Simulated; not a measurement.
# TaN: the effect of functional

Crystal: TaN.

```
Ta N
1.0
     0.00000    2.25469    2.25469
     2.25469    0.00000    2.25469
     2.25469    2.25469    0.00000
Ta N
1 1
Direct
  0.50000 0.50000 0.50000
  0.00000 0.00000 0.00000
```

The cell comes from a database or a generator and needn't be the stable form of this composition.

The cell isn't the ideal one: volume scaled by 1.06.

Alike in all runs:

* Program: an electronic-structure code
* Task: single point
* Potentials or basis: all-electron LAPW, scalar-relativistic
* Cutoff: 340 eV (chosen from the basis error)
* Basis error allowed: 0.001 eV/atom
* k mesh: 10 × 10 × 10
* Occupations: fermi-dirac, width 0.05 eV
* Spin: no spin polarisation

```tsv
functional	pressure (GPa)
LDA	-32.1
PBEsol	?
r2SCAN	-22.5
```

Task: What does the run with functional PBEsol give?

Result: Pressure -26.3 GPa.

Timing: 3 timed runs behind this (inputs of 2 atoms) needed 14 to 16 s of wall time each, on one thread of Arm Neoverse V1. The hosts were shared with other jobs. The program was a development build.
